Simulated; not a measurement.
# TaC (Fm-3m): a series of runs

Runs on TaC. Level: PBE. Tasks: band structure.

All numbers are computed with an electronic-structure code; they aren't measurements. Logs are shortened: lines on timing, memory, paths and dates and some standing lists are left out, and cuts for length are marked.

**1. The structure**

It takes space group Fm-3m (No. 225, cubic). The conventional cell has a = 4.446 Å, b = 4.446 Å, c = 4.446 Å, α = 90.00°, β = 90.00°, γ = 90.00°. Around Ta (site symmetry m-3m) lie 6 C at 2.22 Å. C (site symmetry m-3m) is surrounded by 6 Ta at 2.22 Å.

**2. Band structure, PBE**

Contents of input.yaml:

```yaml
crystal:
  lattice:
    - [0.0, 2.223, 2.223]
    - [2.223, 0.0, 2.223]
    - [2.223, 2.223, 0.0]
  atoms:
    - { symbol: Ta, position: [0.0, 0.0, 0.0] }
    - { symbol: C, position: [0.5, 0.5, 0.5] }
kpoints:
  mp_grid: { grid: [8, 8, 8] }
  band_path:
    path:
      - [0.0, 0.0, 0.0]
      - [0.5, 0.0, 0.5]
      - [0.5, 0.25, 0.75]
      - [0.375, 0.375, 0.75]
      - [0.0, 0.0, 0.0]
      - [0.5, 0.5, 0.5]
      - [0.625, 0.25, 0.625]
      - [0.5, 0.25, 0.75]
    npoints: 6
scf:
  occupations: { method: fermi_dirac, width: 0.05 }
hamiltonian:
  xc: pbe
  pseudopotentials: { kind: all_electron, lapw: { basis_error: 0.001 } }
output:
  forces: true
  stress: true
  eigenvalues: true
```

Potentials or basis: all-electron LAPW, scalar-relativistic.

Launch:

```sh
dft run input.yaml --threads 1 --pin off --max-ram 3072MiB --backend cpu --events-out ev --progress --plain --runs-dir out
```

Standard output:

```text
Warning: RAYON_NUM_THREADS=1 ignored (pool sized by the plan → 1); use --threads N
LAPW: plane waves up to 9.308 Å⁻¹, error target 1.0e-3 eV per atom; small_component_spin mean_spin; C in spheres of 0.912 Å, 6 of its electrons in bands, Dirac shells []; Ta in spheres of 1.311 Å, 43 of its electrons in bands, Dirac shells [] (how accurate: hamiltonian.pseudopotentials.lapw.basis_error, Limitations)
Engine: dft, aarch64-unknown-linux-gnu
Pseudopotentials: kind: all_electron
Pseudopotential: Ta, LAPW, valence charge 43, lapw/all_electron/scalar/gaussian/Ta, Koelling and Harmon's equation, gaussian nucleus
Pseudopotential: C, LAPW, valence charge 6, lapw/all_electron/scalar/gaussian/C, Koelling and Harmon's equation, gaussian nucleus
Functional definition: PBE
  parameter kappa = 0.804
  parameter beta = 0.06672455060314922
  exchange = pbe_x(kappa = kappa, mu = beta*pi^2/3)
  correlation = pbe_c(beta = beta)
Crystal: 2 atoms, lattice volume = 21.971 Å³
Basis set: ecut = 330.0913084458006 eV, 307 PW (Γ), exchange–correlation at level 2
Bands: 30, of which v1, the nominal top of the filled ones, is band 25 counted from 1 (24 counted from 0)
Symmetry: 48 space group operations
Space group: Fm-3m (ITA 225), of the structure as read, at distance tolerance 2.8e-5 Å
k-points: 29 of 512
Non-local potential: Ta, projectors of the file, none
Non-local potential: C, projectors of the file, none
Initial density: superposition of atomic densities (chi_scale 0.1, normalization cell, long waves kept (reshape's long-wave potential 0.00 eV rms))
Initial wavefunctions: plane waves of lowest kinetic energy (no species holds an atomic orbital)
Functional: x = pbe(κ = 0.804, μ = 0.2195149727645171), c = pbe(β = 0.06672455060314922)
iter 1 solved again at ethr=1.12e-2 eV; its pass at ethr=1.00e-1 eV (dr2=5.51e0 eV) is discarded
SCF iter   1: F=—  HF=-425609.192324 eV  |F-HF|=—  |Δ(HF+E_count)|=         —  Δρ=1.39e-1  dr2=5.51e0  ethr=1.12e-2  ⟨swp⟩=2.0  Hψ=5247  notcnv=0
preconditioner: auto → Kerker (q_TF=auto, 3.119 Å⁻¹)  [metal: Δε(μ)=0.045 eV  Ē_g=23.352 eV  σ=0.050 eV  W_gap=0.21  n_scr=14 (ndim 8)  ℏωp=42.7 eV  f_vac=0.000  D(μ)=1.69/eV (n_scr^D=14)]
iter 2 solved again at ethr=6.61e-4 eV; its pass at ethr=1.12e-2 eV (dr2=3.24e-1 eV) is discarded
SCF iter   2: F=—  HF=-425607.191656 eV  |F-HF|=—  |Δ(HF+E_count)|=    2.00e0  Δρ=3.43e-2  dr2=3.24e-1  ethr=6.61e-4  ⟨swp⟩=2.0  Hψ=4419  notcnv=0
preconditioner: auto → none  [insulator: Δε(μ)=0.318 eV  Ē_g=24.620 eV  σ=0.050 eV  W_gap=0.80  n_scr=14 (ndim 8)  ℏωp=42.7 eV  f_vac=0.000  D(μ)=0.79/eV (n_scr^D=8)  ε∞_Penn≈4.0]
SCF iter   3: F=—  HF=-425607.150274 eV  |F-HF|=—  |Δ(HF+E_count)|=         —  Δρ=1.20e-2  dr2=1.23e-2  ethr=6.61e-4  ⟨swp⟩=2.8  Hψ=2663  notcnv=0
the basis was enlarged: its passes take 260.5 KiB over the memory plan, 1 of 1 planned eigensolver slots
SCF iter   4: F=—  HF=-425607.157772 eV  |F-HF|=—  |Δ(HF+E_count)|=   7.50e-3  Δρ=3.93e-3  dr2=1.01e-3  ethr=2.50e-5  ⟨swp⟩=2.8  Hψ=2678  notcnv=0
SCF iter   5: F=—  HF=-425607.145967 eV  |F-HF|=—  |Δ(HF+E_count)|=   1.18e-2  Δρ=1.31e-3  dr2=2.72e-4  ethr=2.06e-6  ⟨swp⟩=3.0  Hψ=2655  notcnv=0
SCF iter   6: F=—  HF=-425607.146008 eV  |F-HF|=—  |Δ(HF+E_count)|=   4.11e-5  Δρ=3.47e-4  dr2=2.63e-5  ethr=5.56e-7  ⟨swp⟩=2.8  Hψ=2588  notcnv=0
SCF iter   7: F=—  HF=-425607.145983 eV  |F-HF|=—  |Δ(HF+E_count)|=   2.56e-5  Δρ=7.31e-5  dr2=1.31e-6  ethr=5.37e-8  ⟨swp⟩=2.0  Hψ=2539  notcnv=0
SCF iter   8: F=-425607.145981 eV  HF=-425607.145981 eV  |F-HF|=6.77e-8  |Δ(HF+E_count)|=   1.80e-6  Δρ=1.25e-5  dr2=4.19e-8  ethr=2.66e-9  ⟨swp⟩=2.0  Hψ=2542  notcnv=0
SCF 1 converged in 8 iterations: F = -425607.145981 eV  dr2 = 4.19e-8
NSCF: frozen V_eff on 43 k-points
SCF converged after 8 iterations
Free energy (F): -425607.145981 eV
Harris-Foulkes:  -425607.145981 eV  (|F-HF|=6.77e-8)
Internal energy: -425607.138650 eV  (E = F + TS)
E sigma→0 (E₀):  -425607.142315 eV
Entropy (-TS):   -0.007331 eV (-3.665 meV/atom)
Fermi energy:    25.483781 eV
--- Per-component energies (eV) ---
  E_band       = -4536.596832
  E_kinetic    = 474971.639595
  E_xc         = -8772.058429
  E_electrostatic = -891806.719816  (all electrons and nuclei)
  E_smearing   = -0.007331  (= −TS)
  E_closure    = 0.000000  (closes the sum)
  E_atoms      = -425587.002380  (free atoms, spherical and without spin; not in F)
  Σ components = -425607.145981   (vs F -425607.145981, Δ=0.00e0)
  Basis errors (estimates in eV, not in F): energy 3.5e-4 per atom: plane waves 3.2e-4 (1.8e-4 summed), levels above the bands 3.3e-86, relativity 4.4e-8, radial functions 2.9e-5, core shells 2.1e-7; eigenvalues (radial functions only) 3.8e-6; not estimated: angular momenta, meshes, grids; target (lapw.basis_error) 1.0e-3; muffin-tin radii C 0.912 Å, Ta 1.311 Å
--- Forces (eV/Å), atoms counted from 1 ---
  atom   1  Ta    -0.00000000     0.00000000    -0.00000000
  atom   2  C      0.00000000    -0.00000000    -0.00000000
  max |Σ_I F_I| component: 1.22e-30 eV/Å
--- Stress (GPa, compression-positive) ---
        6.686294       0.000000      -0.000000
        0.000000       6.686294      -0.000000
       -0.000000      -0.000000       6.686294
  P = ⅓ Tr σ = 6.6863 GPa (66.863 kbar)
--- Band table (eV; the first three rows and the last of 29) ---
  k-point 0: bands = ["-370.7651", "-370.7651", "-370.7651", "-240.5558", "-192.3216", "-192.3216", "-192.3216", "-192.3171", "-192.3171", "-43.4525", "-9.7207", "-9.7207", "-9.7207", "4.7647", "4.7668", "4.7668", "4.7668", "4.8146", "4.8146", "4.8146", "10.4540", "23.9530", "23.9530", "23.9530", "24.8085", "24.8085", "24.8085", "25.9623", "25.9623", "31.9098"]
  k-point 1: bands = ["-370.7651", "-370.7651", "-370.7651", "-240.5558", "-192.3216", "-192.3216", "-192.3216", "-192.3171", "-192.3171", "-43.4455", "-9.8340", "-9.7321", "-9.7321", "4.7643", "4.7690", "4.7714", "4.7714", "4.8094", "4.8094", "4.8148", "10.8906", "22.3159", "22.8220", "22.8220", "24.6239", "24.6239", "25.5976", "28.1477", "28.1477", "32.6930"]
  k-point 2: bands = ["-370.7651", "-370.7651", "-370.7651", "-240.5558", "-192.3216", "-192.3216", "-192.3216", "-192.3171", "-192.3171", "-43.4286", "-10.0983", "-9.7594", "-9.7594", "4.7590", "4.7790", "4.7817", "4.7817", "4.7982", "4.7982", "4.8154", "12.0722", "20.0505", "21.1761", "21.1761", "25.7324", "25.7324", "26.3286", "31.1037", "31.1037", "33.8884"]
  k-point 28: bands = ["-370.7651", "-370.7651", "-370.7651", "-240.5558", "-192.3216", "-192.3216", "-192.3216", "-192.3171", "-192.3171", "-43.3887", "-10.1765", "-10.1765", "-9.9871", "4.7818", "4.7818", "4.7841", "4.7891", "4.7937", "4.7937", "4.7992", "13.4589", "19.9852", "20.2861", "20.2861", "26.9199", "26.9199", "29.4519", "30.3240", "31.7495", "37.9208"]
```

Wall time 12 s (1 thread of Arm Neoverse V1, shared host); peak memory 0.28 GiB.

What came out:

```yaml
Free_energy: -425607.1460 eV
Pressure: 6.7 GPa
Band_gap_along_the_path: none (metal or under the smearing width)
```

Levels at the corners of the path, in eV from the Fermi level:
| point | band 22 | band 23 | band 24 | band 25 | band 26 | band 27 | band 28 | band 29 |
| --- | --- | --- | --- | --- | --- | --- | --- | --- |
| Γ | -1.53 | -1.53 | -1.53 | -0.68 | -0.68 | -0.68 | 0.48 | 0.48 |
| X | -4.81 | -4.77 | -1.95 | -1.95 | 2.46 | 3.96 | 3.96 | 6.78 |
| W | -5.50 | -5.20 | -5.20 | 1.44 | 1.44 | 3.97 | 4.84 | 6.27 |
| K | -6.11 | -5.09 | -4.04 | -0.80 | 3.00 | 3.84 | 6.15 | 6.22 |
| Γ | -1.53 | -1.53 | -1.53 | -0.68 | -0.68 | -0.68 | 0.48 | 0.48 |
| L | -8.96 | -5.71 | -5.71 | 2.57 | 2.57 | 3.55 | 5.17 | 9.84 |
| U | -6.11 | -5.09 | -4.04 | -0.80 | 3.00 | 3.84 | 6.15 | 6.22 |
| W | -5.50 | -5.20 | -5.20 | 1.44 | 1.44 | 3.97 | 4.84 | 6.27 |

Caveat: the k mesh is thin for a metal, which can move the energy by tens of meV per atom; spin-orbit coupling is left out, which moves the levels of the heavy elements.

**3. Band structure, PBE, spin-orbit coupling, no magnetisation**

Changes to input.yaml since step 2:

```diff
@@ -26,2 +26,5 @@
   pseudopotentials: { kind: all_electron, lapw: { basis_error: 0.001 } }
+magnetization:
+  noncollinear: true
+  spin_orbit: true
 output:
```

Potentials or basis: all-electron LAPW, relativistic spinors.

Launch:

```sh
dft run input.yaml --threads 1 --pin off --max-ram 3072MiB --backend cpu --events-out ev --progress --plain --runs-dir out
```

It took 1.9 min on 1 thread of Arm Neoverse V1, shared host; peak memory 0.49 GiB.

It converged, with:

```
Free energy             : -426189.1539 eV
Pressure                : 6.3 GPa
Band gap along the path : none (metal or under the smearing width)
```

Levels at the corners of the path, in eV from the Fermi level:
```csv
point,band 46,band 47,band 48,band 49,band 50,band 51,band 52,band 53,band 54,band 55
Γ,-1.67,-1.30,-1.30,-0.84,-0.84,-0.61,-0.61,-0.61,-0.61,0.54
X,-4.77,-2.13,-2.13,-1.72,-1.72,2.44,2.44,3.73,3.73,4.22
W,-5.51,-4.93,-4.93,1.41,1.41,1.44,1.44,3.95,3.95,4.87
K,-5.12,-4.00,-4.00,-0.79,-0.79,2.96,2.96,3.85,3.85,6.17
Γ,-1.67,-1.30,-1.30,-0.84,-0.84,-0.61,-0.61,-0.61,-0.61,0.54
L,-5.77,-5.65,-5.65,2.53,2.53,2.55,2.55,3.63,3.63,5.09
U,-5.12,-4.00,-4.00,-0.79,-0.79,2.96,2.96,3.85,3.85,6.17
W,-5.51,-4.93,-4.93,1.41,1.41,1.44,1.44,3.95,3.95,4.87
```

Caveat: the k mesh is thin for a metal, which can move the energy by tens of meV per atom.
